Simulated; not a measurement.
A 3-atom cell of ZrO₂ started from a crystallographic database (r2SCAN geometry), in the program:

```yaml
crystal:
  lattice:
    - [0.00000, 2.54471, 2.54471]
    - [2.54471, 0.00000, 2.54471]
    - [2.54471, 2.54471, 0.00000]
  atoms:
    - { symbol: Zr, position: [0.00000, 0.00000, 0.00000] }
    - { symbol: O, position: [0.25000, 0.25000, 0.25000] }
    - { symbol: O, position: [0.75000, 0.75000, 0.75000] }
```

G0W0@PBE with 180 empty bands, a screening cutoff of 180 eV and a 6×6×6 mesh (PAW, contour deformation) gives 4.807 eV over the mesh points, from a PBE gap of 3.361 eV; it sums over 192 bands with 169 plane waves in the screening and a wave cutoff of 420 eV. G0W0 values are finite-basis, finite-mesh values. Spin-unpolarised throughout; all numbers are computed.

**Question.** Another run gave a Kohn-Sham gap of 3.363 eV and a G0W0 gap of 4.801 eV, summing over 192 bands with 169 plane waves in the screening and a wave cutoff of 1240 eV. What was changed?

**Answer.** Potentials of the kind norm-conserving, with them a wave cutoff of 1240 eV. The wave cutoff gives it away.

**Question.** Estimate the gap with empty bands 350, screening cutoff 260 eV.

**Answer.** 4.896 eV (+0.089 eV), from a Kohn-Sham gap of 3.361 eV.

**Question.** Estimate the gap with frequency model Godby-Needs pole.

**Answer.** 4.740 eV (-0.067 eV), from a Kohn-Sham gap of 3.361 eV.

**Question.** Estimate the gap with empty bands 74, screening cutoff 100 eV.

**Answer.** 4.651 eV (-0.156 eV), from a Kohn-Sham gap of 3.361 eV.

Timing: 5 timed runs behind this (inputs of 3 atoms) took 5.7 to 17 s of wall time each (median 9.1 s), on one NVIDIA H100 GPU, with 2 threads of AMD EPYC 7R13 (Zen 3). The hosts were shared, so the times are rough. The program was a development build.
